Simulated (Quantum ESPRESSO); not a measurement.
# GeAs (I4mm) in Quantum ESPRESSO: reference runs

How does GeAs come out in PBE? The cell is run as given and disturbed.

Program: Quantum ESPRESSO 7.5. These are calculated values, not measurements. Logs are shortened: lines on timing, memory, paths and dates and some standing lists are left out, and cuts for length are marked.

## Step 1: The structure

It takes space group I4mm (No. 107, tetragonal). Conventional cell: a = 3.733 Å, b = 3.733 Å, c = 6.058 Å, α = 90.00°, β = 90.00°, γ = 90.00°. Around As (site symmetry 4mm) lie 5 Ge at 2.53 to 2.69 Å. Around Ge (site symmetry 4mm) lie 5 As at 2.53 to 2.69 Å.

Measurements of this composition are mostly on another form, of space group No. 12.

## Step 2: Single point, PBE

The input, pw.in:

```
&CONTROL
  calculation = 'scf'
  prefix = 'pwscf'
  outdir = './tmp'
  pseudo_dir = './pseudo'
  tprnfor = .true.
  tstress = .true.
  disk_io = 'low'
/
&SYSTEM
  ibrav = 0
  nat = 2
  ntyp = 2
  ecutwfc = 55
  ecutrho = 440
  nbnd = 16
  occupations = 'smearing'
  smearing = 'fd'
  degauss = 0.00367493
/
&ELECTRONS
  conv_thr = 4d-10
  electron_maxstep = 120
  mixing_beta = 0.5
/
ATOMIC_SPECIES
As    74.9216 As.pbe-n-rrkjus_psl.0.2.UPF
Ge    72.6300 ge_pbe_v1.4.uspp.F.UPF
CELL_PARAMETERS angstrom
  -1.8665950000    1.8665950000    3.0290370000
   1.8665950000   -1.8665950000    3.0290370000
   1.8665950000    1.8665950000   -3.0290370000
ATOMIC_POSITIONS crystal
As     0.4159460000    0.4159460000    0.0000000000
Ge     0.9980540000    0.9980540000    0.0000000000
K_POINTS automatic
10 10 10 0 0 0
```

The input, pp_density.in:

```
&INPUTPP
  prefix = 'pwscf'
  outdir = './tmp'
  filplot = 'density.dat'
  plot_num = 0
/
&PLOT
  nfile = 1
  filepp(1) = 'density.dat'
  iflag = 3
  output_format = 6
  fileout = 'density.cube'
/
```

The input, pp_potential.in:

```
&INPUTPP
  prefix = 'pwscf'
  outdir = './tmp'
  filplot = 'potential.dat'
  plot_num = 11
/
&PLOT
  nfile = 1
  filepp(1) = 'potential.dat'
  iflag = 3
  output_format = 6
  fileout = 'potential.cube'
/
```

Potentials or basis: SSSP 1.3 efficiency PBE.

Run with:

```
> OMP_NUM_THREADS=1 pw.x -in pw.in > pw.out
> OMP_NUM_THREADS=1 pp.x -in pp_density.in > pp_density.out
> OMP_NUM_THREADS=1 pp.x -in pp_potential.in > pp_potential.out
```

pw.out:

```text
This program is part of the open-source Quantum ESPRESSO suite
     for quantum simulation of materials; please cite
[... 9 lines left out ...]
     --------------------
     sticks:   dense  smooth     PW     G-vecs:    dense   smooth      PW
     Sum        2007     989    349                44459    15711    3281

     Using Slab Decomposition

     bravais-lattice index     =            0
     lattice parameter (alat)  =       7.5927  a.u.
     unit-cell volume          =     284.8796 (a.u.)^3
     number of atoms/cell      =            2
     number of atomic types    =            2
     number of electrons       =        19.00
     number of Kohn-Sham states=           16
     kinetic-energy cutoff     =      55.0000  Ry
     charge density cutoff     =     440.0000  Ry
     scf convergence threshold =      4.0E-10
     mixing beta               =       0.5000
     number of iterations used =            8  plain     mixing
     Exchange-correlation=  SLA  PW   PBX  PBC
                           (   1   4   3   4   0   0   0)

     celldm(1)=   7.592707  celldm(2)=   0.000000  celldm(3)=   0.000000
     celldm(4)=   0.000000  celldm(5)=   0.000000  celldm(6)=   0.000000

     crystal axes: (cart. coord. in units of alat)
               a(1) = (  -0.464571   0.464571   0.753888 )
               a(2) = (   0.464571  -0.464571   0.753888 )
               a(3) = (   0.464571   0.464571  -0.753888 )

     reciprocal axes: (cart. coord. in units 2 pi/alat)
               b(1) = (  0.000000  1.076261  0.663229 )
               b(2) = (  1.076261  0.000000  0.663229 )
               b(3) = (  1.076261  1.076261  0.000000 )

     PseudoPot. # 1 for As read from file:
     As.pbe-n-rrkjus_psl.0.2.UPF
     Pseudo is Ultrasoft + core correction, Zval =  5.0
     Generated using "atomic" code by A. Dal Corso  v.5.0.99 svn rev. 10869
     Using radial grid of 1209 points,  4 beta functions with:
                l(1) =   0
                l(2) =   0
                l(3) =   1
                l(4) =   1
     Q(r) pseudized with 0 coefficients

     PseudoPot. # 2 for Ge read from file:
     ge_pbe_v1.4.uspp.F.UPF
     Pseudo is Ultrasoft + core correction, Zval = 14.0
     Generated by new atomic code, or converted to UPF format
     Using radial grid of  873 points,  6 beta functions with:
                l(1) =   0
                l(2) =   0
                l(3) =   1
                l(4) =   1
                l(5) =   2
                l(6) =   2
     Q(r) pseudized with  8 coefficients,  rinner =    1.400   1.400   1.400
                                                       1.400   1.400

     atomic species   valence    mass     pseudopotential
     As                5.00    74.92160     As( 1.00)
     Ge               14.00    72.63000     Ge( 1.00)

      8 Sym. Ops. (no inversion) found

   Cartesian axes

     site n.     atom                  positions (alat units)
         1        As     tau(   1) = (  -0.0000000  -0.0000000   0.6271534  )
         2        Ge     tau(   2) = (  -0.0000000  -0.0000000   1.5048418  )

     number of k points=   102  Fermi-Dirac smearing, width (Ry)=  0.0037

     Number of k-points >= 100: set verbosity='high' to print them.

     Dense  grid:    44459 G-vectors     FFT dimensions: (  54,  54,  54)

     Smooth grid:    15711 G-vectors     FFT dimensions: (  36,  36,  36)

     Initial potential from superposition of free atoms

     starting charge      18.9989, renormalised to      19.0000
     Starting wfcs are   13 randomized atomic wfcs +    3 random wfcs

     Self-consistent Calculation

     iteration #  1     ecut=    55.00 Ry     beta= 0.50
     Davidson diagonalization with overlap
     ethr =  1.00E-02,  avg # of iterations =  5.0

     Threshold (ethr) on eigenvalues was too large:
     Diagonalizing with lowered threshold

     Davidson diagonalization with overlap
     ethr =  8.04E-05,  avg # of iterations =  3.6

     total energy              =    -231.84070483 Ry
     estimated scf accuracy    <       0.01513428 Ry

     iteration #  2     ecut=    55.00 Ry     beta= 0.50
     Davidson diagonalization with overlap
     ethr =  7.97E-05,  avg # of iterations =  1.2

     total energy              =    -231.84226412 Ry
     estimated scf accuracy    <       0.00263979 Ry

     iteration #  3     ecut=    55.00 Ry     beta= 0.50
     Davidson diagonalization with overlap
     ethr =  1.39E-05,  avg # of iterations =  1.6

     total energy              =    -231.84240269 Ry
     estimated scf accuracy    <       0.00052148 Ry

     iteration #  4     ecut=    55.00 Ry     beta= 0.50
     Davidson diagonalization with overlap
     ethr =  2.74E-06,  avg # of iterations =  2.0

     total energy              =    -231.84241773 Ry
     estimated scf accuracy    <       0.00000303 Ry

     iteration #  5     ecut=    55.00 Ry     beta= 0.50
     Davidson diagonalization with overlap
     ethr =  1.60E-08,  avg # of iterations =  2.2

     total energy              =    -231.84241886 Ry
     estimated scf accuracy    <       0.00000026 Ry

     iteration #  6     ecut=    55.00 Ry     beta= 0.50
     Davidson diagonalization with overlap
     ethr =  1.38E-09,  avg # of iterations =  1.7

     total energy              =    -231.84241890 Ry
     estimated scf accuracy    <       0.00000005 Ry

     iteration #  7     ecut=    55.00 Ry     beta= 0.50
     Davidson diagonalization with overlap
     ethr =  2.57E-10,  avg # of iterations =  2.0

     total energy              =    -231.84241891 Ry
     estimated scf accuracy    <          1.5E-09 Ry

     iteration #  8     ecut=    55.00 Ry     beta= 0.50
     Davidson diagonalization with overlap
     ethr =  7.63E-12,  avg # of iterations =  2.0

     End of self-consistent calculation

     Number of k-points >= 100: set verbosity='high' to print the bands.

     the Fermi energy is     8.3129 ev

!    total energy              =    -231.84241891 Ry
     estimated scf accuracy    <          1.5E-10 Ry
     smearing contrib. (-TS)   =      -0.00052949 Ry
     internal energy E=F+TS    =    -231.84188942 Ry

     The total energy is F=E-TS. E is the sum of the following terms:
     one-electron contribution =    -138.45087254 Ry
     hartree contribution      =      84.86553674 Ry
     xc contribution           =     -67.46188387 Ry
     ewald contribution        =    -110.79466975 Ry

     convergence has been achieved in   8 iterations

     Forces acting on atoms (cartesian axes, Ry/au):

     atom    1 type  1   force =     0.00000000    0.00000000   -0.00066037
     atom    2 type  2   force =    -0.00000000   -0.00000000    0.00066037

     Total force =     0.000934     Total SCF correction =     0.000006

     Computing stress (Cartesian axis) and pressure

          total   stress  (Ry/bohr**3)                   (kbar)     P=       -1.05
   0.00000076  -0.00000000  -0.00000000            0.11       -0.00       -0.00
   0.00000000   0.00000076  -0.00000000            0.00        0.11       -0.00
  -0.00000000  -0.00000000  -0.00002294           -0.00       -0.00       -3.37

=------------------------------------------------------------------------------=
   JOB DONE.
=------------------------------------------------------------------------------=
```

Run time: 44 s. Hardware: 1 thread of Arm Neoverse V2, shared host; peak memory 0.25 GiB.

What came out:

- Free energy: -3154.3768 eV
- Pressure: -0.1 GPa
- Largest force: 0.017 eV/Å
- Band gap on the k mesh: none (metal or under the smearing width)

Forces on the atoms (eV/Å):
```
As   0.000  0.000 -0.017
Ge   0.000  0.000  0.017
```

Stress tensor (GPa, compression positive):
```
 0.01  0.00  0.00
 0.00  0.01  0.00
 0.00  0.00 -0.34
```

## Step 3: Single point, PBE (atoms moved at random, drawn with an rms of 0.05 Å)

pw.in, as its differences from that of step 2:

```diff
@@ -7,3 +7,3 @@
   tstress = .true.
-  disk_io = 'low'
+  disk_io = 'nowf'
 /
@@ -33,4 +33,4 @@
 ATOMIC_POSITIONS crystal
-As     0.4159460000    0.4159460000    0.0000000000
-Ge     0.9980540000    0.9980540000    0.0000000000
+As     0.4354880000    0.4077550000    0.0048390000
+Ge     1.0157820000    1.0021090000    0.0209470000
 K_POINTS automatic
```

Potentials or basis: SSSP 1.3 efficiency PBE.

Run with:

```
> OMP_NUM_THREADS=1 pw.x -in pw.in > pw.out
```

Run time: 3.2 min. Hardware: 1 thread of Arm Neoverse V2, shared host; peak memory 0.44 GiB.

Results (log left out):

| Property | Result |
| --- | --- |
| Free energy | -3154.3709 eV |
| Pressure | -0.2 GPa |
| Largest force | 0.208 eV/Å |
| Band gap on the k mesh | none (metal or under the smearing width) |

Forces on the atoms (eV/Å):
```
As   0.164  0.011 -0.127
Ge  -0.164 -0.011  0.127
```

Stress tensor (GPa, compression positive):
```
 0.31  0.04  0.47
 0.04  0.26  0.03
 0.47  0.03 -1.07
```

Levels at points of the mesh, in eV from the Fermi level:
```tsv
k point	band 8	band 9	band 10	band 11	band 12	band 13
(0.00, 0.00, 0.00)	-1.14	-1.14	-0.58	3.13	4.64	4.65
(0.00, 0.00, -0.50)	-5.88	-4.00	-2.60	2.00	6.04	9.54
(0.00, -0.50, 0.00)	-2.00	-0.08	0.31	1.47	2.40	2.80
(-0.50, -0.50, -0.50)	-3.50	-2.86	-2.84	3.34	8.10	8.12
(-0.50, 0.50, 0.00)	-5.89	-4.00	-2.60	2.00	6.04	9.54
(-0.50, 0.00, 0.50)	-1.99	-0.29	0.60	1.78	2.51	2.62
(0.00, 0.50, -0.50)	-2.00	-0.18	0.47	1.60	2.48	2.72
(0.50, 0.00, 0.00)	-2.00	-0.16	0.45	1.58	2.47	2.73
```
